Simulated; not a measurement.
# Compressing MgZnO2: a fit and a missing row

MgZnO2, R-3m, a = 3.042 Å, c = 14.805 Å. The structure is a Materials Project entry; whether it is the stable form wasn't checked. The program: PBE, PAW, 420 eV, Γ-centred 12×12×12 mesh on 4 atoms, Gaussian smearing 0.02 eV; no spin polarisation. Shape and atoms are relaxed at each volume; pressure is positive in compression.

| V (Å³/atom) | P (GPa) |
| --- | --- |
| 8.699 | ? |
| 8.995 | 18.10 |
| 9.292 | 11.07 |
| 9.589 | 5.09 |
| 9.885 | 0.00 |
| 10.182 | -4.36 |
| 10.478 | -8.06 |
| 10.874 | -12.17 |

Task: Take V0 = 9.885 Å³/atom, fit the third-order Birch–Murnaghan form to the other rows, and predict the missing pressure.

Result: With the Eulerian strain f = ½[(V0/V)^(2/3) − 1] and y = P/[3f(1 + 2f)^(5/2)], the form is the line y = B0 + 1.5 B0 (B0′ − 4) f. Rows (f, y): 0.03246, 158.8; 0.02105, 158.1; 0.01024, 157.5; -0.00977, 156.3; -0.01905, 155.4; -0.03080, 154.4. Means f = 0.0006883, y = 156.75; Σ(Δf)² = 0.003006, ΣΔfΔy = 0.2051; the slope is their ratio. y = 156.7 + 68.25 f GPa, so B0 = 156.7 GPa and B0′ = 4 + 2 × (68.25)/(3 × 156.7) = 4.29. At V = 8.699, f = 0.04447, y = 159.74 and P = 26.37 GPa. The run gave 26.37 GPa, the same to the digits shown.

Wall-clock times with 4 atoms in the input, where recorded: PBE cell relaxation, 14 s on 4 threads of Arm Neoverse V1; PBE fixed-volume relaxation (7 runs), 33 to 36 s each on one thread (processor not recorded). Each time covers all that its run computed. Some hosts were shared, and the program was a development build.
